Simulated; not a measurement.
input.yaml

```yaml
crystal:
  lattice:
    - [0.0, 3.224489602, 3.224489602]
    - [3.224489602, 0.0, 3.224489602]
    - [3.224489602, 3.224489602, 0.0]
  atoms:
    - { symbol: Li, position: [0.75, 0.75, 0.75] }
    - { symbol: Li, position: [0.5, 0.5, 0.5] }
    - { symbol: Li, position: [0.25, 0.25, 0.25] }
    - { symbol: Bi, position: [0.0, 0.0, 0.0] }
basis:
  ecutwfc: 420
kpoints:
  mp_grid: { grid: [10, 10, 10] }
hamiltonian:
  xc: pbesol
scf:
  occupations: { method: gaussian, width: 0.05 }
output:
  forces: true
  stress: true
  eigenvalues: true
```

It can be run as
```bash
dft run input.yaml --threads 1 --pin off --backend cpu --events-out ev --progress --plain --runs-dir out  # memory cap (--max-ram) not shown
```

These are results of DFT PBEsol, scalar-relativistic, plane waves, PAW, not measurements.

Part of what the program printed, abridged:

```
Pseudopotentials: kind: paw
Pseudopotential: Li, paw, valence charge 3, recommended cutoff 420 eV (normal)
Pseudopotential: Bi, paw, valence charge 15, recommended cutoff 420 eV (normal)
Functional definition: PBEsol
Crystal: 4 atoms, lattice volume = 67.052 Å³
Basis set: ecut = 420 eV, 1363 PW (Γ), exchange–correlation on 64×64×64 points (8 copies of the dense FFT grid, shifted against one another)
Bands: 16, of which v1, the nominal top of the filled ones, is band 12 counted from 1 (11 counted from 0)
Symmetry: 48 space group operations
Space group: Fm-3m (ITA 225), of the structure as read, at distance tolerance 4.1e-5 Å
k-points: 47 of 1000
Initial density: superposition of atomic densities (neutral atoms: chi_scale 0, normalization atom), corrected by the library's trained network
Initial wavefunctions: pseudopotential atomic-orbital guess
Functional: x = pbesol(κ = 0.804, μ = 0.12345679), c = pbesol(β = 0.046)
SCF iter   1: F=—  HF=-12853.207962 eV  |F-HF|=—  |Δ(HF+E_count)|=         —  Δρ=2.47e-3  dr2=5.42e-3  ethr=1.77e-3  ⟨swp⟩=5.4  Hψ=3409  notcnv=0
SCF iter   2: F=—  HF=-12853.204323 eV  |F-HF|=—  |Δ(HF+E_count)|=   3.64e-3  Δρ=8.94e-4  dr2=4.77e-4  ethr=2.26e-5  ⟨swp⟩=2.4  Hψ=1542  notcnv=0
SCF iter   3: F=—  HF=-12853.204087 eV  |F-HF|=—  |Δ(HF+E_count)|=   2.36e-4  Δρ=1.81e-4  dr2=1.20e-5  ethr=1.99e-6  ⟨swp⟩=2.0  Hψ=1309  notcnv=0
SCF iter   4: F=—  HF=-12853.204083 eV  |F-HF|=—  |Δ(HF+E_count)|=   3.32e-6  Δρ=4.79e-5  dr2=2.31e-6  ethr=5.00e-8  ⟨swp⟩=2.0  Hψ=1316  notcnv=0
SCF iter   5: F=—  HF=-12853.204083 eV  |F-HF|=—  |Δ(HF+E_count)|=   3.99e-7  Δρ=1.70e-5  dr2=3.53e-7  ethr=9.62e-9  ⟨swp⟩=2.0  Hψ=1175  notcnv=0
SCF iter   6: F=-12853.204083 eV  HF=-12853.204083 eV  |F-HF|=1.96e-9  |Δ(HF+E_count)|=   1.24e-7  Δρ=2.33e-6  dr2=3.91e-9  ethr=4.17e-10  ⟨swp⟩=6.6  Hψ=3344  notcnv=0
SCF 1 converged in 6 iterations: F = -12853.204083 eV  dr2 = 3.91e-9
SCF converged after 6 iterations
Free energy (F): -12853.204083 eV
Harris-Foulkes:  -12853.204083 eV  (|F-HF|=1.96e-9)
Internal energy: -12853.204083 eV  (E = F + TS)
E sigma→0 (E₀):  -12853.204083 eV
Fermi energy:    7.325161 eV
--- Per-component energies (eV) ---
  E_band       = -359.762317
  E_kinetic    = 373.552944
  E_local      = -1956.229137  (includes V_loc(G=0)·N_el)
  E_nonlocal   = 459.812758
  E_hartree    = 636.715730
  E_xc         = -183.040125
  E_vxc        = -187.043547  (∫ρ·V_xc dr)
  E_paw        = -10569.421440  (= ΣΔE_a)
  E_vpaw       = -323.284227  (= ΣTr[D̂ρ^β])
  E_aug_tail   = -0.000418  (compensation charges beyond the density's cutoff)
  E_ewald      = -1614.684147
  E_core_change = 0.089752  (= ΣΔE_core)
  E_smearing   =  0.000000  (= −TS)
--- Forces (eV/Å), atoms counted from 1 ---
  atom   1  Li     0.00000000     0.00000000     0.00000000
  atom   2  Li     0.00000000     0.00000000     0.00000000
  atom   3  Li     0.00000000     0.00000000     0.00000000
  atom   4  Bi     0.00000000     0.00000000     0.00000000
--- Stress (GPa, compression-positive) ---
        3.317763       0.000000       0.000000
        0.000000       3.317763       0.000000
        0.000000       0.000000       3.317763
  P = ⅓ Tr σ = 3.3178 GPa (33.178 kbar)
--- Band table (eV; the first three rows and the last of 47) ---
  k-point 0: bands = ["-39.2817", "-38.5521", "-38.5408", "-14.8843", "-14.8843", "-14.8843", "-14.8548", "-14.8548", "-4.0326", "7.0937", "7.0937", "7.0937", "8.6858", "10.0395", "10.0395", "10.0395"]
  k-point 1: bands = ["-39.2816", "-38.5519", "-38.5411", "-14.8835", "-14.8835", "-14.8835", "-14.8548", "-14.8548", "-3.9860", "6.1806", "6.9775", "6.9775", "9.0516", "10.2463", "10.2463", "10.6933"]
  k-point 2: bands = ["-39.2814", "-38.5511", "-38.5419", "-14.8817", "-14.8817", "-14.8816", "-14.8547", "-14.8547", "-3.8571", "4.8839", "6.7365", "6.7365", "9.1247", "10.2344", "10.2344", "11.5158"]
  k-point 46: bands = ["-39.2807", "-38.5473", "-38.5461", "-14.8784", "-14.8740", "-14.8691", "-14.8579", "-14.8514", "-3.2303", "3.6989", "4.0721", "4.2882", "9.1536", "11.2062", "11.5376", "12.9341"]
```

Self-consistency was reached.

Spin–orbit coupling is left out, which can shift energies with elements as heavy as these.

Time and hardware: the PBEsol single point behind this (4 atoms in its input) took 3.2 s on one thread (processor not recorded). The program was a development build.
